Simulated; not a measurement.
# Calculated 115In nuclear quadrupole resonance for InH3O3

Cell: a computed structure from the Materials Project (it need not be an observed phase), atoms as given.

Space group R-3:H (No. 148); a = 11.2986, c = 6.8418 Å, γ = 120.00°.

| site | Wyckoff | site symmetry | x | y | z |
| --- | --- | --- | --- | --- | --- |
| In1 | 9d | -1 | 0.8333 | 0.6667 | 0.1667 |
| In4 | 3b | -3. | 0.0000 | 0.0000 | 0.5000 |
| H5 | 18f | 1 | 0.3078 | 0.0665 | 0.5182 |
| H7 | 18f | 1 | 0.8050 | 0.9242 | 0.2379 |
| O17 | 18f | 1 | 0.3923 | 0.1130 | 0.4392 |
| O19 | 18f | 1 | 0.8431 | 0.0059 | 0.3239 |

One atom of each set is listed; the run and its k-mesh use a cell of 28 atoms with edges of 6.91, 6.91, 6.91 Å.

The numbers come from a DFT calculation (PBE, plane waves and PAW, scalar-relativistic, 420 eV cutoff, Γ-centred 5×5×5 k-points, Fermi–Dirac smearing 0.02 eV).

115In: I = 9/2, Q = 772.0 mb (year-2017 value). Static lattice, zero field.

Sites with a gradient: In1 (3 atoms; 6 O at 2.16–2.20 Å); In4 (1 atom; 6 O at 2.17 Å).

(1) The simulated spectrum has lines at 0.246, 0.493, 0.739, 0.986, 5.79, 6.66, 10.5, 12.4, 14.1 MHz. Sort them into the sets that belong together, and say which site each set most likely comes from.

Answers

(1) For I = 9/2 and η = 0 the lines are |C_Q|/24 times 1, 2, 3 and 4; η shifts the lowest up most. At large η the states mix, and weaker lines appear at sums of the main ones; lines under 5 % of the strongest are left out. In1: 5.79, 6.66, 10.5, 12.4, 14.1 MHz (|C_Q| = 85.6 MHz, η = 0.31). In4: 0.246, 0.493, 0.739, 0.986 MHz (|C_Q| = 5.91 MHz, η = 0.00).

The sites follow from the calculation. An axis of threefold or higher order runs through In4, so V_zz lies along it and η is zero. Like point charges on the first shell alone (each adding as 1/d³) would give the same order.

At this cell the principal stresses reach 5 GPa in size with PBE, which can matter for small gradients. The largest force is 0.3 eV/Å, so the atoms aren't at the calculated equilibrium and relaxing them would move these values. Without spin–orbit coupling (the program notes it for In) the gradients can shift by some per cent, and by up to a factor of two, as the program warns.

Hardware: 1 thread of Arm Neoverse V1 (aarch64; 8 cores open to the job, memory cap 2.5 GiB, no GPU), a shared host with a load of 0.5 a core. Wall time 56 s, CPU time 57 s, peak memory 0.75 GiB.
